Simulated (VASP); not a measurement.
The system is InNi3N.

```
In Ni N
1.0
     3.83986    0.00000    0.00000
     0.00000    3.83986    0.00000
     0.00000    0.00000    3.83986
In Ni N
1 3 1
Direct
  0.00000 0.00000 0.00000
  0.00000 0.50000 0.50000
  0.50000 0.00000 0.50000
  0.50000 0.50000 0.00000
  0.50000 0.50000 0.50000
```

The cell comes from a database or a generator and needn't be the stable form of this composition.

Base run:

- Program: VASP 6.6.1
- Functional: LDA
- Potentials or basis: VASP PAW LDA potentials, release 64 (In_d_GW, Ni_GW, N_GW)
- Cutoff: 550 eV
- k mesh: 7 × 7 × 7
- Occupations: gaussian, width 0.02 eV
- Spin: collinear spin, ferromagnetic start
- Starting moments: [0.0, 1.0, 1.0, 1.0, 0.0] μB

Its results: band gap on the k mesh none (metal or under the smearing width); pressure -9.9 GPa; net moment 0.00 μB per cell.

Question: The run is repeated on the same cell with these changes: potentials or basis from VASP PAW LDA potentials, release 64 (In_d_GW, Ni_GW, N_GW) to VASP PAW LDA potentials, release 54 (In_d, Ni, N); cutoff from 550 eV to 520 eV; occupations from gaussian, width 0.02 eV to gaussian, width 0.1 eV. What comes out?

Answer: Band gap on the k mesh none (metal or under the smearing width); pressure -9.3 GPa; net moment 0.00 μB per cell.

Not every run made on this cell is shown here.

Of two timed runs behind this (LDA single point; inputs of 5 atoms), the shorter took 40 s of wall time and the longer 1.7 min, on one MPI rank of AMD EPYC 9R45 (Zen 5) or Intel Xeon Platinum 8375C (Ice Lake). Launch command: `mpirun -np 1 vasp_std > vasp.out`. The hosts were shared with other jobs, which can slow a run.
